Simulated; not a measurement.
# MnO2: the effect of functional

The system is MnO2.

```
Mn O
1.0
     2.91260    0.00000    0.00000
    -1.45630    2.52239    0.00000
     0.00000    0.00000    4.69162
Mn O
1 2
Direct
  0.00000 0.00000 0.50000
  0.33333 0.66667 0.70629
  0.66667 0.33333 0.29371
```

Measurements of this composition are mostly on another form, of space group No. 136.

The cell isn't the ideal one: volume scaled by 1.06.

Alike in all runs:

| Quantity | Value |
| --- | --- |
| Program | unnamed code |
| Task | single point |
| Potentials or basis | all-electron LAPW, scalar-relativistic |
| Basis error allowed | 0.002 eV/atom |
| k mesh | 11 × 11 × 6 |
| Occupations | fermi-dirac, width 0.05 eV |
| Spin | collinear spin, ferromagnetic start |
| Starting moments | [4.0, 0.0, 0.0] μB |

```tsv
functional	cutoff	gap on the mesh (eV)	pressure (GPa)	largest force (eV/Å)
LDA	400 eV (chosen from the basis error)	?	?	?
PBEsol	401 eV (chosen from the basis error)	0.95	-12.1	0.91
r2SCAN	401 eV (chosen from the basis error)	2.02	-11.3	0.86
```

What does the run with functional LDA give?

gap on the mesh 0.65 eV; pressure -18.0 GPa; largest force 1.27 eV/Å.

Caveats: an odd mesh through Γ misses points on the zone boundary, where band edges often lie; a cell with one magnetic atom can't hold antiferromagnetic order, which such compounds often take; forces of over 1 eV/Å show positions far from the minimum, so gaps and moduli don't describe the material at rest (some runs).

Runs at the PBE level aren't shown here.

Wall times with 3 atoms in the input: LDA single point, 42 s; PBEsol single point, 44 s; r2SCAN single point, 53 s. They ran on 4 threads of Intel Xeon at 2.5 GHz (Skylake/Cascade Lake). Launch command: `dft run input.yaml --threads 4 --pin off --max-ram 12288MiB --backend cpu --events-out ev --progress --plain --runs-dir out`. This isn't a like-for-like benchmark. The hosts were shared, so the times are rough. The program was a development build.
